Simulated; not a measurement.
BiS₂ (C2/m) from a database structure was put through the program (plane waves). The cell was relaxed beforehand with r2SCAN+rVV10.

Structure:
```
CELL_PARAMETERS angstrom
7.91729 -2.01061 0.03306
7.91729 2.01061 0.03306
-6.97836 0.00000 9.02020
ATOMIC_POSITIONS crystal
Bi 0.70308 0.70308 0.60493
Bi 0.60522 0.60522 0.88421
Bi 0.39478 0.39478 0.11579
Bi 0.29692 0.29692 0.39507
S 0.65639 0.65639 0.34094
S 0.21332 0.21332 0.84910
S 0.07710 0.07710 0.03471
S 0.78668 0.78668 0.15090
S 0.96413 0.96413 0.55188
S 0.92290 0.92290 0.96529
S 0.34361 0.34361 0.65906
S 0.03587 0.03587 0.44812
```

The log, with set-up remarks and timings taken out:
```
scf.n_extra_bands = 7 over 54 filled bands (N_el = 108.0): the run solves 61 bands
Pseudopotential: Bi, paw, valence charge 15, recommended cutoff 500 eV (meta_gga)
Pseudopotential: S, paw, valence charge 6, recommended cutoff 500 eV (meta_gga)
Functional definition: r2SCAN+rVV10
Crystal: 12 atoms, lattice volume = 288.106 Å³
Basis set: ecut = 500 eV, 7285 PW (Γ), FFT grids on a1−a2, a2, a1+a3
Symmetry: 4 space group operations
Space group: C2/m (ITA 12)
k-points: 78 of 256
rVV10 density: all electrons in the spheres
preconditioner: auto → Resta (q_TF=auto, 2.317 Å⁻¹)  ε∞=5.2  [insulator: Δε(μ)=1.284 eV  σ=0.030 eV  ℏωp=18.0 eV]
Free energy (F): -56877.237614 eV
Fermi energy:    8.496722 eV
--- Per-component energies (eV) ---
  E_band       = -520.597207
  E_kinetic    = 2048.292637
  E_local      = -7376.226306
  E_nonlocal   = 2482.997815
  E_hartree    = 2424.410811
  E_xc         = -1279.862177
  E_vxc        = -1379.113944
  E_paw        = -47629.237570
  E_vpaw       = -1223.248124
  E_vtau       = 77.880989
  E_ewald      = -7550.236273
  E_core_change = 2.624055
--- Forces (eV/Å), atoms counted from 1 ---
  atom   1  Bi      0.00595      0.00000    -0.00169
  atom   2  Bi    -0.00005      0.00000      0.00424
  atom   3  Bi      0.00005      0.00000    -0.00424
  atom   4  Bi    -0.00595      0.00000      0.00169
  atom   5  S       0.00048      0.00000      0.00307
  atom   6  S       0.00135      0.00000      0.00478
  atom   7  S     -0.00432      0.00000    -0.00210
  atom   8  S     -0.00135      0.00000    -0.00478
  atom   9  S       0.00381      0.00000      0.00166
  atom  10  S       0.00432      0.00000      0.00210
  atom  11  S     -0.00048      0.00000    -0.00307
  atom  12  S     -0.00381      0.00000    -0.00166
--- Stress (GPa, compression-positive) ---
        0.001880       0.000000      -0.004787
        0.000000      -0.008921       0.000000
       -0.004788       0.000000      -0.016118
  P = ⅓ Tr σ = -0.0077 GPa (-0.077 kbar)
--- Band table (eV; the first three rows and the last of 78) ---
  k-point 0: bands = […, 6.7628, 6.7932, 6.9933, 7.3418, 7.5834, 7.7882, 9.4006, 9.4784, 9.9526, 10.1983, …]
  k-point 1: bands = […, 6.3815, 6.6784, 7.0300, 7.3599, 7.4070, 7.5665, 9.3927, 9.8406, 9.9815, 10.2436, …]
  k-point 2: bands = […, 6.2849, 6.6097, 6.8813, 6.9045, 7.3798, 7.5473, 9.5153, 9.8161, 10.1040, 10.3043, …]
  k-point 77: bands = […, 6.4783, 6.5332, 6.5906, 6.8105, 7.3664, 7.4287, 9.5422, 9.7660, 9.9876, 10.1805, …]
```

Levels at the listed points, from bands.tsv (eV from the Fermi energy, bands near the gap, counted from 0):
```tsv
# k_distance	band_49	band_50	band_51	band_52	band_53	band_54	band_55	band_56	band_57
# fermi_ev = 8.496722
# [0, 0, 0] at k_distance = 0.000000
# [-0.2756069571, 0.2756069571, 0] at k_distance = 0.861275
# [-0.7243930429, -0.2756069571, 0] at k_distance = 1.386331
# [-0.5, -0.5, 0] at k_distance = 2.087562
# [-0.5, -0.5, 0.5] at k_distance = 2.434728
# [-0.7460311168, -0.2539688832, 0.5] at k_distance = 3.203578
# [-0.2539688832, 0.2539688832, 0.5] at k_distance = 3.704262
# [0, 0, 0.5] at k_distance = 4.497918
# [-0.5, 0, 0.5] at k_distance = 5.318207
# levels_relative_to = fermi_ev
0.000	-1.704	-1.503	-1.155	-0.913	-0.709	0.904	0.982	1.456	1.702
0.861	-2.066	-1.652	-1.619	-1.370	-1.233	1.190	1.796	1.967	1.982
1.386	-2.066	-1.652	-1.619	-1.370	-1.233	1.190	1.796	1.967	1.982
2.088	-2.128	-1.962	-1.613	-1.315	-0.992	0.715	1.396	1.556	1.817
2.435	-1.964	-1.906	-1.686	-1.130	-1.068	1.045	1.269	1.491	1.684
3.204	-2.251	-1.670	-1.599	-1.474	-1.297	1.585	1.681	1.768	2.001
3.704	-2.251	-1.670	-1.599	-1.474	-1.297	1.585	1.681	1.768	2.001
4.498	-1.887	-1.615	-1.592	-1.117	-0.949	1.019	1.319	1.607	1.808
5.318	-2.453	-1.681	-1.611	-1.366	-1.213	1.100	1.790	2.089	2.136
```
In order the rows are Γ, C, C₂, Y₂, M₂, D, D₂, A, L₂.

Task: Reconstruct the input.

Result:
```yaml
crystal:
  # lattice and atoms as above
kpoints:
  mp_grid: { grid: [8, 8, 4] }
  band_path:
    path:
      - [0.0, 0.0, 0.0]
      - [-0.2756069571, 0.2756069571, 0.0]
      - [-0.7243930429, -0.2756069571, 0.0]
      - [-0.5, -0.5, 0.0]
      - [-0.5, -0.5, 0.5]
      - [-0.7460311168, -0.2539688832, 0.5]
      - [-0.2539688832, 0.2539688832, 0.5]
      - [0.0, 0.0, 0.5]
      - [-0.5, 0.0, 0.5]
    npoints: 1
hamiltonian:
  xc: r2scan
  dispersion: rvv10
scf:
  occupations: { method: fermi_dirac, width: 0.03 }
  n_extra_bands: 7
output:
  forces: true
  stress: true
  eigenvalues: true
```
The term E_vtau belongs to a meta-GGA, which reads the kinetic-energy density. A single point prints forces and stress when the output block asks for them. Keys that aren't typed take their defaults; thresholds and the kind of smearing can't be read off these lines.

Run as `dft run input.yaml --threads 4 --pin off --max-ram 4608MiB --backend cpu --events-out ev --progress --plain --runs-dir out`. Wall time 32 s on 4 threads of Intel(R) Xeon(R) 6975P-C (Granite Rapids) (shared host), load about 0.2 per core; peak host memory 2.3 GiB.

Calculated for a static, non-magnetic cell.

Spin-orbit coupling is left out; in compounds of Pb, Bi, Tl or Hg it can lower a gap by up to about 1 eV, split its edges or invert the bands.
